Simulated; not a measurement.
**SiO2: Al on a Si site**

Level of theory: DFT PBE, scalar-relativistic, plane waves, PAW. (420 eV cutoff, 2×2×2 k-mesh, shifted by half a step, Gaussian smearing of 0.01 eV, collinear spin in charge 0 alone)

Host crystal, relaxed:

```
Si O
1.0
     5.01843    0.00000    0.00000
    -2.50922    4.34609    0.00000
     0.00000    0.00000    5.50950
Si O
3 6
Direct
  0.00000 0.47642 0.33333
  0.52358 0.52358 0.00000
  0.47642 0.00000 0.66667
  0.15837 0.74396 0.53898
  0.58559 0.84163 0.87232
  0.25604 0.41441 0.20565
  0.41441 0.25604 0.79435
  0.84163 0.58559 0.12768
  0.74396 0.15837 0.46102
```

Supercell of 36 atoms, rows in host cell vectors: -1 0 -1; -1 0 1; 1 2 0. Atoms relax at the host's cell, keeping the symmetry that the supercell leaves at the site. The cell is small, so energies carry finite-size errors of tenths of an eV. The host's Kohn–Sham gap is 5.68 eV. Atoms are taken from and returned to the elements' standard states. Charged cells are corrected for image charges with the computed static dielectric tensor (mean 4.6) and aligned with the host's potential at far atoms (alignment terms reach 0.41 eV). No band-filling term is added, and the Fermi level counts from the host's valence band top.

Defect: Al on a Si site at (0.000, 0.476, 0.333) of the host cell.

What is the formation energy of the neutral defect?

2.43 eV.

Does the neutral defect carry a moment, and how do its surroundings relax?

It changes the cell's moment by 1.00 μB. The nearest neighbours before are 4 O at 1.63 Å; after relaxation the atoms near the site are 3 O at 1.74 Å, 1 O at 1.75 Å; the largest move is 0.21 Å.

Charges +1, 0, -1 were computed. Which is stable where in the gap?

Among the charges computed the stable one is 0 at the valence band top, changing to -1 at 0.86 eV. In charge +1 the extra carrier would gain by moving to a band edge of the host, so it isn't bound in the gap. Levels between neighbouring charges: (+1/0) -0.29 eV, (0/-1) 0.86 eV.

Cost: 7 of the runs behind this needed 1.4 s to 5.6 min of wall time each (median 39 s), on 1 to 4 threads of Arm Neoverse V1 or Intel Xeon 6975P-C (Granite Rapids), where recorded. Among them: PBE single point, 4 s on 4 threads; PBE relaxation (3 runs), 58 s to 5.6 min each on 4 threads. Launch command of the longest: `dft run input.yaml --threads 4 --pin off --max-ram 10240MiB --backend cpu --events-out ev --progress --plain --runs-dir out`. This isn't a like-for-like benchmark. Some machines were shared with other jobs. The program was a development build.
